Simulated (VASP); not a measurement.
Crystal: NdTe.

```
Nd Te
1.0
     0.00000    3.13100    3.13100
     3.13100    0.00000    3.13100
     3.13100    3.13100    0.00000
Nd Te
1 1
Direct
  0.00000 0.00000 0.00000
  0.50000 0.50000 0.50000
```

```yaml
Program: VASP 6.6.1
Task: relaxation of cell and atoms
Functional: PBE
Potentials_or_basis: VASP PAW PBE potentials, release 64 (Nd_3, Te), 4f in core
Cutoff: 600 eV
k_mesh: 5 × 5 × 5
Occupations: fermi-dirac, width 0.05 eV
Spin: collinear spin, ferromagnetic start
Starting_moments: "[3.0, 0.0] μB"
```

At the start: pressure 3.2 GPa; volume 30.69 Å³/atom.

**Question.** Where does the relaxation end?

**Answer.** Over 3 steps the energy falls by 14.3 meV/atom and the volume is 32.22 Å³/atom (+5.0 %); space group Fm-3m (No. 225, to 0.05 Å); moment 0.00 μB per cell.

The path:
| step | energy change (eV) | largest force (eV/Å) | pressure (GPa) | volume (Å³) |
| --- | --- | --- | --- | --- |
| 1 | 0.0000 | 0.0000 | 3.15 | 61.39 |
| 2 | -0.0122 | 0.0000 | -2.03 | 66.91 |
| 3 | -0.0285 | 0.0000 | -0.01 | 64.43 |

Final structure:
```yaml
crystal:
  lattice:
    - [0.00000, 3.18192, 3.18192]
    - [3.18192, 0.00000, 3.18192]
    - [3.18192, 3.18192, 0.00000]
  atoms:
    - { symbol: Nd, position: [0.00000, 0.00000, 0.00000] }
    - { symbol: Te, position: [0.50000, 0.50000, 0.50000] }
```

Caveat: the magnetic or orbital state may not be the lowest.

Run time: the PBE cell relaxation behind this (2 atoms in its input) took 2 min of wall time on one MPI rank of Intel Xeon Platinum 8175M (Skylake/Cascade Lake). The command was `mpirun -np 1 vasp_std > vasp.out`. The host was shared, so the time is rough.
